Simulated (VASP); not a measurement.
# ScAl (Pm-3m) in VASP: electric field gradients with PBE

Aim: the electric field gradients of ScAl with PBE.

Program: VASP 6.6.1. These are calculated values, not measurements. Logs are shortened: lines on timing, memory, paths and dates and some standing lists are left out, and cuts for length are marked.

## Step 1: The structure

Symmetry: Pm-3m, No. 221, cubic system. The conventional cell has a = 3.370 Å, b = 3.370 Å, c = 3.370 Å, α = 90.00°, β = 90.00°, γ = 90.00°. Around Sc (site symmetry m-3m) lie 8 Al at 2.92 Å. Al (site symmetry m-3m) is surrounded by 8 Sc at 2.92 Å.

The cell comes from a database or a generator and needn't be the stable form of this composition.

## Step 2: Electric field gradients, PBE

Input file INCAR:

```
SYSTEM = ScAl
ALGO = Fast ; EDIFF = 1E-8
ENCUT = 520 ; GGA = PE
ISIF = 2 ; ISMEAR = -1
LASPH = .TRUE. ; LCHARG = .FALSE.
LEFG = .TRUE. ; LREAL = .FALSE.
LWAVE = .FALSE. ; NBANDS = 14
NELM = 60 ; PREC = Accurate
SIGMA = 0.05
```

Input file KPOINTS:

```
k-points
0
G
  10 10 10
  0 0 0
```

Input file POSCAR:

```
ScAl
1.0
    3.3703489700      0.0000000000      0.0000000000
    0.0000000000      3.3703489700      0.0000000000
    0.0000000000      0.0000000000      3.3703489700
Sc Al
1 1
Direct
    0.5000000000      0.5000000000      0.5000000000
    0.0000000000      0.0000000000      0.0000000000
```

Potentials or basis: VASP PAW PBE potentials, release 64 (Sc_sv, Al).

The run is started by

```console
$ cat potpaw_PBE.64/Sc_sv/POTCAR potpaw_PBE.64/Al/POTCAR > POTCAR
$ mpirun -np 1 vasp_std > vasp.out
```

OUTCAR:

```text
SYSTEM = ScAl
   EDIFF = 1E-8
   ENCUT = 520
   GGA = PE
   ISIF = 2
   ISMEAR = -1
   LASPH = .TRUE.
   LREAL = .FALSE.
   NELM = 60
   PREC = Accurate

 ion  position               nearest neighbor table
   1  0.500  0.500  0.500-   2 2.92   2 2.92   2 2.92   2 2.92   2 2.92   2 2.92   2 2.92   2 2.92

   2  0.000  0.000  0.000-   1 2.92   1 2.92   1 2.92   1 2.92   1 2.92   1 2.92   1 2.92   1 2.92

  LATTYP: Found a simple cubic cell.
 ALAT       =     3.3703489700

  Lattice vectors:

 A1 = (   3.3703489700,   0.0000000000,   0.0000000000)
 A2 = (   0.0000000000,   3.3703489700,   0.0000000000)
 A3 = (   0.0000000000,   0.0000000000,   3.3703489700)

Analysis of symmetry for initial positions (statically):
=====================================================================
 Subroutine PRICEL returns:
 Original cell was already a primitive cell.

 Routine SETGRP: Setting up the symmetry group for a
 simple cubic supercell.

 Subroutine GETGRP returns: Found 48 space group operations
 (whereof 48 operations were pure point group operations)
 out of a pool of 48 trial point group operations.

The static configuration has the point symmetry O_h .

Analysis of symmetry for dynamics (positions and initial velocities):
=====================================================================
 Subroutine PRICEL returns:
 Original cell was already a primitive cell.

 Routine SETGRP: Setting up the symmetry group for a
 simple cubic supercell.

 Subroutine GETGRP returns: Found 48 space group operations
 (whereof 48 operations were pure point group operations)
 out of a pool of 48 trial point group operations.

The dynamic configuration has the point symmetry O_h .

 Subroutine INISYM returns: Found 48 space group operations
 (whereof 48 operations are pure point group operations),
 and found     1 'primitive' translations

----------------------------------------------------------------------------------------

                                     Primitive cell

  volume of cell :      38.2846

  direct lattice vectors                    reciprocal lattice vectors
     3.370348970  0.000000000  0.000000000     0.296705181  0.000000000  0.000000000
     0.000000000  3.370348970  0.000000000     0.000000000  0.296705181  0.000000000
     0.000000000  0.000000000  3.370348970     0.000000000  0.000000000  0.296705181

  length of vectors
     3.370348970  3.370348970  3.370348970     0.296705181  0.296705181  0.296705181

  position of ions in fractional coordinates (direct lattice)
     0.500000000  0.500000000  0.500000000
     0.000000000  0.000000000  0.000000000

  ion indices of the primitive-cell ions
   primitive index   ion index
                 1           1
                 2           2

----------------------------------------------------------------------------------------

 KPOINTS: k-points

Automatic generation of k-mesh.
 Grid dimensions read from file:
 generate k-points for:   10   10   10

 Generating k-lattice:

  Cartesian coordinates                     Fractional coordinates (reciprocal lattice)
     0.029670518  0.000000000  0.000000000     0.100000000  0.000000000  0.000000000
     0.000000000  0.029670518  0.000000000     0.000000000  0.100000000  0.000000000
     0.000000000  0.000000000  0.029670518     0.000000000  0.000000000  0.100000000

  Length of vectors
     0.029670518  0.029670518  0.029670518

  Shift w.r.t. Gamma in fractional coordinates (k-lattice)
     0.000000000  0.000000000  0.000000000

 Subroutine IBZKPT returns following result:
 ===========================================

 Found     56 irreducible k-points:

 Following reciprocal coordinates:
            Coordinates               Weight
  0.000000  0.000000  0.000000      1.000000
  0.100000  0.000000  0.000000      6.000000
  0.200000  0.000000  0.000000      6.000000
  0.300000  0.000000  0.000000      6.000000
  0.400000  0.000000  0.000000      6.000000
  0.500000  0.000000  0.000000      3.000000
[... 16 lines left out ...]
  0.200000  0.100000  0.100000     24.000000
  0.300000  0.100000  0.100000     24.000000
 [... further k-points ...]
   k-points           NKPTS =     56   k-points in BZ     NKDIM =     56   number of bands    NBANDS=     14
   number of dos      NEDOS =    301   number of ions     NIONS =      2
   total plane-waves  NPLWV =  21952
   dimension x,y,z NGX =    28 NGY =   28 NGZ =   28
   dimension x,y,z NGXF=    56 NGYF=   56 NGZF=   56
   ions per type =               1   1
   NGX,Y,Z   is equivalent  to a cutoff of  13.81, 13.81, 13.81 a.u.
   NGXF,Y,Z  is equivalent  to a cutoff of  27.62, 27.62, 27.62 a.u.
 SYSTEM =  ScAl
   PREC   = accura    normal or accurate (medium, high low for compatibility)
   ISTART =      0    job   : 0-new  1-cont  2-samecut
   ICHARG =      2    charge: 1-file 2-atom 10-const
   ISPIN  =      1    spin polarized calculation?
   LNONCOLLINEAR =      F non collinear calculations
   LSORBIT =      F    spin-orbit coupling
   LASPH  =      T    aspherical Exc in radial PAW
   ENCUT  =  520.0 eV  38.22 Ry    6.18 a.u.   6.27  6.27  6.27*2*pi/ulx,y,z
   NELM   =     60;   NELMIN=  2; NELMDL= -5     # of ELM steps
   EDIFF  = 0.1E-07   stopping-criterion for ELM
   LREAL  =      F    real-space projection
   EDIFFG = 0.1E-06   stopping-criterion for IOM
   NSW    =      0    number of steps for IOM
   IBRION =     -1    ionic relax: 0-MD 1-quasi-New 2-CG
   NFREE  =      0    steps in history (QN), initial steepest desc. (CG)
   ISIF   =      2    stress and relaxation
   ISYM   =      2    0-nonsym 1-usesym 2-fastsym
   POTIM  = 0.5000    time-step for ionic-motion
   TEBEG  =    0.0;   TEEND  =   0.0 temperature during run
   PSTRESS=    0.0 pullay stress
   NELECT =      14.0000    total number of electrons
   NUPDOWN=      -1.0000    fix difference up-down
   EMIN   =  10.00;   EMAX   =-10.00  energy-range for DOS
   EFERMI =   0.00;   METHOD = LEGACY
   ISMEAR =    -1;   SIGMA  =   0.05  broadening in eV -4-tet -1-fermi 0-gaus
   EFERMI_NEDOS =   21; number of points for ismear=-14 and -15
   IALGO  =     68    algorithm
   IMIX   =      4    mixing-type and parameters
     AMIX     =   0.40;   BMIX     =  1.00
     AMIX_MAG =   1.60;   BMIX_MAG =  1.00
  volume/ion in A,a.u.               =      19.14       129.18
  Fermi-wavevector in a.u.,A,eV,Ry     =   1.170692  2.212287 18.647052  1.370520
  Thomas-Fermi vector in A             =   2.307147
   LORBIT       =      0    0 simple, 1 ext, 2 COOP (PROOUT), +10 PAW based schemes
   GGA     = PE    functional components
   LHFCALC =     F    Hartree Fock is set to
   AEXX    =    0.0000 exact exchange contribution
   IVDW    =     0    specifies the selected vdW correction
   LEPSILON=     F    determine dielectric tensor
   LRPA    =     F    only Hartree local field effects (RPA)
 non-spin polarized calculation
 RMM-DIIS sequential band-by-band and
  energy-cutoff  :      520.00
  volume of cell :       38.28
 maximum number of plane-waves:      1064
 NGX is ok and might be reduce to    28
   NGX = 13   NGY = 13   NGZ = 13

 number of electron      14.0000002 magnetization

 Free energy of the ion-electron system (eV)
  ---------------------------------------------------
  ext. energy  EPLUGINS =         0.00000000
  ---------------------------------------------------
  free energy    TOTEN  =       -10.89156390 eV

  energy without entropy =      -10.88483946  energy(sigma->0) =      -10.88820168

 E-fermi :   6.0889     XC(G=0): -10.3109

 val. band max:        6.0661190457   @ k =   0.4000   0.1000   0.1000
 cond. band min:       6.0957292181   @ k =   0.4000   0.4000   0.0000
 fundamental gap:      0.0296101724
 Fermi energy:         6.0889240280

 k-point     1 :       0.0000    0.0000    0.0000
  band No.  band energies     occupation
      1     -43.3927      2.00000
      2     -21.9769      2.00000
      3     -21.9769      2.00000
      4     -21.9769      2.00000
      5      -2.4127      2.00000
      6       5.3959      2.00000
      7       5.3959      2.00000
      8       8.7696      0.00000
      9       8.7696      0.00000
     10       8.7696      0.00000
     11       9.7886      0.00000
     12       9.7886      0.00000
     13       9.7886      0.00000
     14      14.6309      0.00000

 k-point     2 :       0.1000    0.0000    0.0000
  band No.  band energies     occupation
      1     -43.3913      2.00000
      2     -21.9942      2.00000
      3     -21.9754      2.00000
      4     -21.9754      2.00000
      5      -2.2699      2.00000
      6       5.2445      2.00000
      7       5.4683      1.99999
      8       8.3437      0.00000
      9       8.3437      0.00000
     10       8.7906      0.00000
     11       9.4100      0.00000
     12      10.3112      0.00000
     13      10.3112      0.00000
     14      14.3840      0.00000

 k-point     3 :       0.2000    0.0000    0.0000
  band No.  band energies     occupation
      1     -43.3876      2.00000
      2     -22.0392      2.00000
      3     -21.9714      2.00000
      4     -21.9714      2.00000
      5      -1.8502      2.00000
      6       4.6407      2.00000
      7       5.6711      1.99953
      8       7.7421      0.00000
      9       7.7421      0.00000
     10       8.8461      0.00000
     11       9.0269      0.00000
     12      11.2150      0.00000
     13      11.2150      0.00000
     14      13.7440      0.00000
[... 324 lines left out ...]
 k-point    23 :       0.2000    0.1000    0.1000
  band No.  band energies     occupation
      1     -43.3849      2.00000
      2     -22.0355      2.00000
      3     -21.9876      2.00000
      4     -21.9857      2.00000
      5      -1.5834      2.00000
      6       4.7933      2.00000
      7       5.4969      1.99999
      8       7.1991      0.00000
      9       7.6224      0.00000
     10       8.3425      0.00000
     11       9.6670      0.00000
     12      10.9854      0.00000
     13      11.0175      0.00000
     14      14.5509      0.00000

 k-point    24 :       0.3000    0.1000    0.1000
  band No.  band energies     occupation
      1     -43.3804      2.00000
      2     -22.0899      2.00000
      3     -21.9822      2.00000
      4     -21.9806      2.00000
      5      -0.9352      2.00000
      6       3.7466      2.00000
      7       5.7669      1.99681
      8       7.0685      0.00000
      9       7.0964      0.00000
     10       8.4730      0.00000
     11       9.4954      0.00000
     12      11.6535      0.00000
     13      11.8067      0.00000
     14      14.0077      0.00000

 [... further k-points ...]

------------------------ aborting loop because EDIFF is reached ----------------------------------------

  FORCE on cell =-STRESS in cart. coord.  units (eV):
  Direction    XX          YY          ZZ          XY          YZ          ZX
  --------------------------------------------------------------------------------------
  -------------------------------------------------------------------------------------
  Total        0.1554048      0.1554048      0.1554048      0.0000000      0.0000000      0.0000000
  in kB        6.5035481      6.5035481      6.5035481      0.0000000      0.0000000      0.0000000
  external PRESSURE =       6.5035481 kB  Pullay stress =       0.0000000 kB

 VOLUME and BASIS-vectors are now :
 -----------------------------------------------------------------------------
  energy-cutoff  :      520.00
  volume of cell :       38.28
      direct lattice vectors                 reciprocal lattice vectors
     3.370348970  0.000000000  0.000000000     0.296705181  0.000000000  0.000000000
     0.000000000  3.370348970  0.000000000     0.000000000  0.296705181  0.000000000
     0.000000000  0.000000000  3.370348970     0.000000000  0.000000000  0.296705181

 POSITION                                       TOTAL-FORCE (eV/Angst)
 -----------------------------------------------------------------------------------
      1.68517      1.68517      1.68517         0.000000      0.000000      0.000000
      0.00000      0.00000      0.00000         0.000000      0.000000      0.000000
 -----------------------------------------------------------------------------------
    total drift:                                0.000000      0.000000      0.000000

  FREE ENERGIE OF THE ION-ELECTRON SYSTEM (eV)
  ---------------------------------------------------
  free  energy   TOTEN  =       -10.8915639003 eV

  energy  without entropy=      -10.8848394582  energy(sigma->0) =      -10.88820168

 Electric field gradients (V/A^2)
---------------------------------------------------------------------
 ion       V_xx      V_yy      V_zz      V_xy      V_xz      V_yz
---------------------------------------------------------------------
   1       0.000     0.000     0.000    -0.000    -0.000    -0.000
   2       0.000     0.000     0.000    -0.000     0.000    -0.000
---------------------------------------------------------------------

 Electric field gradients after diagonalization (V/A^2)
 (convention: |V_zz| > |V_xx| > |V_yy|)
----------------------------------------------------------------------
 ion       V_xx      V_yy      V_zz     asymmetry (V_yy - V_xx)/ V_zz
----------------------------------------------------------------------
   1       0.000     0.000     0.000      -0.080
   2       0.000     0.000     0.000      -0.030
----------------------------------------------------------------------

           NMR quadrupolar parameters

 Cq : quadrupolar parameter    Cq=e*Q*V_zz/h
 eta: asymmetry parameters     (V_yy - V_xx)/ V_zz
 Q  : nuclear electric quadrupole moment in mb (millibarn)
----------------------------------------------------------------------
 ion       Cq(MHz)       eta       Q (mb)
----------------------------------------------------------------------
   1       0.000      -0.080       1.000
   2       0.000      -0.030       1.000
----------------------------------------------------------------------
```

Run time: 26 s. Hardware: 1 thread of Intel Xeon Platinum 8488C (Sapphire Rapids), shared host; peak memory 0.17 GiB.

What came out:

```yaml
Free_energy: -10.8916 eV
Pressure: 0.7 GPa
Band_gap_on_the_k_mesh: none (metal or under the smearing width)
```

Levels at points of the mesh, in eV from the Fermi level:
| k point | band 5 | band 6 | band 7 | band 8 | band 9 | band 10 |
| --- | --- | --- | --- | --- | --- | --- |
| (0.00, 0.00, 0.00) | -8.50 | -0.69 | -0.69 | 2.68 | 2.68 | 2.68 |
| (0.50, 0.00, 0.00) | -5.72 | -4.58 | 0.25 | 0.76 | 0.76 | 2.91 |
| (0.50, 0.50, 0.00) | -4.75 | -1.90 | -1.90 | -0.85 | 1.51 | 1.51 |
| (0.50, 0.50, 0.50) | -2.58 | -2.58 | -2.58 | -0.50 | 2.88 | 2.88 |

Electric field gradients, principal values (V/Å²):
```tsv
atom	Vxx	Vyy	Vzz
1 Sc	0.000	0.000	0.000
2 Al	0.000	0.000	0.000
```
